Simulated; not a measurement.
ScAg: computed DOS

```
CELL_PARAMETERS angstrom
3.41200 0.00000 0.00000
0.00000 3.41200 0.00000
0.00000 0.00000 3.41200
ATOMIC_POSITIONS crystal
Sc 0.50000 0.50000 0.50000
Ag 0.00000 0.00000 0.00000
```

The cell is COD entry 1509537, as deposited and not checked against the literature; nothing was relaxed.

Level of theory: DFT, PBEsol, all-electron LAPW, scalar-relativistic.

The runs use a Γ-centred 10×10×10 k mesh, Fermi–Dirac smearing of 0.05 eV, basis error target 0.5 meV/atom, no spin polarisation.

States per eV and cell, averaged over 0.6 eV, from -5.8 to 0.6 eV, with energies (bin centres) from the Fermi level; empty bins are left out. The partial columns, the largest 4 alone, are projections on Löwdin-orthogonalised atomic shells (those that the program's projection atoms carry: the occupied ones and, for some elements, an empty d or f shell; other empty shells have no column), summed over atoms of an element. Weights on diffuse s and p shells depend on that basis and aren't pure angular character.

```csv
E (eV),total,Ag 4d,Sc 3d,Ag 5s,Sc 4s
-5.6,5.22,4.31,0.23,0.33,0.33
-5.0,9.21,8.68,0.32,0.12,0.05
-4.4,2.82,2.52,0.06,0.13,0.08
-3.8,0.50,0.14,0.05,0.16,0.13
-3.2,0.60,0.11,0.11,0.21,0.16
-2.6,0.79,0.13,0.21,0.33,0.09
-2.0,0.75,0.10,0.31,0.24,0.07
-1.4,0.52,0.04,0.23,0.07,0.14
-0.8,1.50,0.07,0.89,0.07,0.26
-0.2,1.46,0.08,0.95,0.06,0.12
0.4,3.03,0.13,2.52,0.04,0.02
```

(1) Which of the resolved shells contributes most within 0.3 eV of the Fermi level?

(2) Where is the centre of the filled Ag 4d states between -14 eV and the top of the filled states?

Results:

(1) Sc 3d, with 71 % of all states there; Ag 4d follows with 5 %.

(2) -4.93 eV from the Fermi level.

Timing: the run behind this (2 atoms in its input) took 9.9 s of wall time on one thread of Intel Xeon 6975P-C (Granite Rapids), with a peak memory of 0.39 GiB. Launch command: `dft run input.yaml --threads 1 --pin off --max-ram 3072MiB --backend cpu --events-out ev --progress --plain --runs-dir out`. The host was shared with other jobs. The program was a development build.
